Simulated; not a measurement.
Input, command and steps of a relaxation.

```yaml
crystal:
  lattice:
    - [-4.81, 4.81, 2.45]
    - [4.81, -4.81, 2.45]
    - [4.81, 4.81, -2.45]
  atoms:
    - { symbol: Si, position: [0.75, 0.75, 0.0] }
    - { symbol: Si, position: [0.25, 0.25, 0.0] }
    - { symbol: Si, position: [0.17, 0.67, 0.84] }
    - { symbol: Si, position: [0.67, 0.83, 0.5] }
    - { symbol: Si, position: [0.83, 0.33, 0.16] }
    - { symbol: Si, position: [0.33, 0.17, 0.5] }
    - { symbol: Mo, position: [0.25, 0.75, 0.5] }
    - { symbol: Mo, position: [0.75, 0.25, 0.5] }
    - { symbol: Mo, position: [0.723, 0.574, 0.297] }
    - { symbol: Mo, position: [0.574, 0.277, 0.851] }
    - { symbol: Mo, position: [0.277, 0.426, 0.703] }
    - { symbol: Mo, position: [0.426, 0.723, 0.149] }
    - { symbol: Mo, position: [0.777, 0.074, 0.851] }
    - { symbol: Mo, position: [0.926, 0.777, 0.703] }
    - { symbol: Mo, position: [0.223, 0.926, 0.149] }
    - { symbol: Mo, position: [0.074, 0.223, 0.297] }
basis:
  ecutwfc: 420
kpoints:
  mp_grid: { grid: [4, 4, 4] }
hamiltonian:
  xc: pbe
scf:
  occupations: { method: gaussian, width: 0.1 }
  lower_state_search: "off"
output:
  forces: true
  stress: true
  eigenvalues: true
relax:
  adjacent_minimum: "off"
  f_tol: 0.04
  max_steps: 70
  cell: { stress_tol: 0.4 }
```

```bash
dft run input.yaml --threads 1 --pin off --max-ram 2560MiB --backend cpu --events-out ev --progress --plain --runs-dir out
```

Computed with DFT PBE, scalar-relativistic, plane waves, PAW.

Of 5 frames 4 are shown, positions in Å and forces in eV/Å; the SCF threshold varies from step to step. Steps run on the plane waves of an earlier cell, with a Pulay correction in the pressure. The basis is chosen afresh for the last frame, the zero of the energies, and at times for earlier ones too; energy and pressure step there, also at an unchanged geometry.

```xyz
16
Lattice="-4.8100 4.8100 2.4500 4.8100 -4.8100 2.4500 4.8100 4.8100 -2.4500" Properties=species:S:1:pos:R:3:forces:R:3 pbc="T T T" step=1 free_energy_over_end_meV_per_atom=8.03 pressure_GPa=4.29
Si    0.0000    0.0000    3.6750    0.0000    0.0000    0.0000
Si    0.0000    0.0000    1.2250    0.0000    0.0000    0.0000
Si    6.4454    1.6354    0.0000   -0.2005   -0.2005    0.0000
Si    3.1746    1.6354    2.4500    0.2005   -0.2005    0.0000
Si   -1.6354    3.1746    2.4500    0.2005    0.2005    0.0000
Si    1.6354    3.1746    0.0000   -0.2005    0.2005    0.0000
Mo    4.8100    0.0000    1.2250    0.0000    0.0000    0.0000
Mo    0.0000    4.8100    1.2250    0.0000    0.0000    0.0000
Mo    0.7119    2.1453    2.4500    0.3187    0.2227    0.0000
Mo    2.6647    5.5219    0.0000   -0.2227    0.3187    0.0000
Mo    4.0981    2.6647    0.0000   -0.3187   -0.2227    0.0000
Mo    2.1453   -0.7119    2.4500    0.2227   -0.3187    0.0000
Mo    0.7119    7.4747    0.0000    0.3187   -0.2227    0.0000
Mo    2.6647    4.0981    2.4500   -0.2227   -0.3187    0.0000
Mo    4.0981   -2.6647    2.4500   -0.3187    0.2227    0.0000
Mo    2.1453    0.7119    0.0000    0.2227    0.3187    0.0000
16
Lattice="-4.8614 4.8614 2.4716 4.8614 -4.8614 2.4716 4.8614 4.8614 -2.4716" Properties=species:S:1:pos:R:3:forces:R:3 pbc="T T T" step=2 free_energy_over_end_meV_per_atom=2.36 pressure_GPa=-3.04
Si    0.0000    0.0000    3.7075    0.0000    0.0000    0.0000
Si    0.0000    0.0000    1.2358    0.0000    0.0000    0.0000
Si    6.4796    1.6182    0.0000   -0.0144   -0.0144    0.0000
Si    3.2432    1.6182    2.4716    0.0144   -0.0144    0.0000
Si   -1.6182    3.2432    2.4716    0.0144    0.0144    0.0000
Si    1.6182    3.2432    0.0000   -0.0144    0.0144    0.0000
Mo    4.8614    0.0000    1.2358    0.0000    0.0000    0.0000
Mo    0.0000    4.8614    1.2358    0.0000    0.0000    0.0000
Mo    0.7621    2.1698    2.4716   -0.0944    0.0859    0.0000
Mo    2.6916    5.6235    0.0000   -0.0859   -0.0944    0.0000
Mo    4.0992    2.6916    0.0000    0.0944   -0.0859    0.0000
Mo    2.1698   -0.7621    2.4716    0.0859    0.0944    0.0000
Mo    0.7621    7.5530    0.0000   -0.0944   -0.0859    0.0000
Mo    2.6916    4.0992    2.4716   -0.0859    0.0944    0.0000
Mo    4.0992   -2.6916    2.4716    0.0944    0.0859    0.0000
Mo    2.1698    0.7621    0.0000    0.0859   -0.0944    0.0000
16
Lattice="-4.8448 4.8448 2.4587 4.8448 -4.8448 2.4587 4.8448 4.8448 -2.4587" Properties=species:S:1:pos:R:3:forces:R:3 pbc="T T T" step=3 free_energy_over_end_meV_per_atom=0.11 pressure_GPa=-0.25
Si    0.0000    0.0000    3.6881    0.0000    0.0000    0.0000
Si    0.0000    0.0000    1.2294    0.0000    0.0000    0.0000
Si    6.4641    1.6193    0.0000   -0.0279   -0.0279    0.0000
Si    3.2255    1.6193    2.4587    0.0279   -0.0279    0.0000
Si   -1.6193    3.2255    2.4587    0.0279    0.0279    0.0000
Si    1.6193    3.2255    0.0000   -0.0279    0.0279    0.0000
Mo    4.8448    0.0000    1.2294    0.0000    0.0000    0.0000
Mo    0.0000    4.8448    1.2294    0.0000    0.0000    0.0000
Mo    0.7507    2.1691    2.4587   -0.0106    0.0082    0.0000
Mo    2.6757    5.5955    0.0000   -0.0082   -0.0106    0.0000
Mo    4.0941    2.6757    0.0000    0.0106   -0.0082    0.0000
Mo    2.1691   -0.7507    2.4587    0.0082    0.0106    0.0000
Mo    0.7507    7.5205    0.0000   -0.0106   -0.0082    0.0000
Mo    2.6757    4.0941    2.4587   -0.0082    0.0106    0.0000
Mo    4.0941   -2.6757    2.4587    0.0106    0.0082    0.0000
Mo    2.1691    0.7507    0.0000    0.0082   -0.0106    0.0000
16
Lattice="-4.8453 4.8453 2.4556 4.8453 -4.8453 2.4556 4.8453 4.8453 -2.4556" Properties=species:S:1:pos:R:3:forces:R:3 pbc="T T T" step=5 free_energy_over_end_meV_per_atom=0.00 pressure_GPa=0.00
Si    0.0000    0.0000    3.6833    0.0000    0.0000    0.0000
Si    0.0000    0.0000    1.2278    0.0000    0.0000    0.0000
Si    6.4629    1.6176    0.0000    0.0036    0.0036    0.0000
Si    3.2277    1.6176    2.4556   -0.0036    0.0036    0.0000
Si   -1.6176    3.2277    2.4556   -0.0036   -0.0036    0.0000
Si    1.6176    3.2277    0.0000    0.0036   -0.0036    0.0000
Mo    4.8453    0.0000    1.2278    0.0000    0.0000    0.0000
Mo    0.0000    4.8453    1.2278    0.0000    0.0000    0.0000
Mo    0.7513    2.1697    2.4556    0.0015    0.0003    0.0000
Mo    2.6756    5.5966    0.0000   -0.0003    0.0015    0.0000
Mo    4.0940    2.6756    0.0000   -0.0015   -0.0003    0.0000
Mo    2.1697   -0.7513    2.4556    0.0003   -0.0015    0.0000
Mo    0.7513    7.5209    0.0000    0.0015   -0.0003    0.0000
Mo    2.6756    4.0940    2.4556   -0.0003   -0.0015    0.0000
Mo    4.0940   -2.6756    2.4556   -0.0015    0.0003    0.0000
Mo    2.1697    0.7513    0.0000    0.0003    0.0015    0.0000
```

It took 49 s on 1 thread of Intel(R) Xeon(R) 6975P-C (Granite Rapids), with other jobs on the host, peak memory 0.66 GiB.

The k mesh is coarse.